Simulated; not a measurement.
Li2O: the effect of functional

Crystal: Li2O.

```
O Li
1.0
     0.00000    2.32685    2.32685
     2.32685    0.00000    2.32685
     2.32685    2.32685    0.00000
O Li
1 2
Direct
  0.00000 0.00000 0.00000
  0.25000 0.25000 0.25000
  0.75000 0.75000 0.75000
```

The cell comes from a database or a generator and needn't be the stable form of this composition.

Alike in all runs:

```yaml
Program: an electronic-structure code
Task: band structure
Potentials_or_basis: all-electron LAPW, scalar-relativistic
Basis_error_allowed: 0.002 eV/atom
k_mesh: 10 × 10 × 10
Occupations: fermi-dirac, width 0.05 eV
Spin: no spin polarisation
```

```csv
functional,cutoff,gap on the mesh (eV),pressure (GPa)
PBE,254 eV (chosen from the basis error),4.94,-1.4
LDA,253 eV (chosen from the basis error),?,?
PBEsol,253 eV (chosen from the basis error),4.79,-3.7
r2SCAN,254 eV (chosen from the basis error),5.66,-4.1
```

Question: What does the run with functional LDA give?

Answer: gap on the mesh 4.77 eV; pressure -7.9 GPa.

Wall times with 3 atoms in the input: LDA band structure, 2.9 s; PBEsol band structure, 2.9 s; PBE band structure, 2.9 s; r2SCAN band structure, 3.6 s. They ran on 2 threads of Arm Neoverse V1. The times give a sense of scale, and aren't a controlled comparison. The hosts were shared, and the program was a development build.
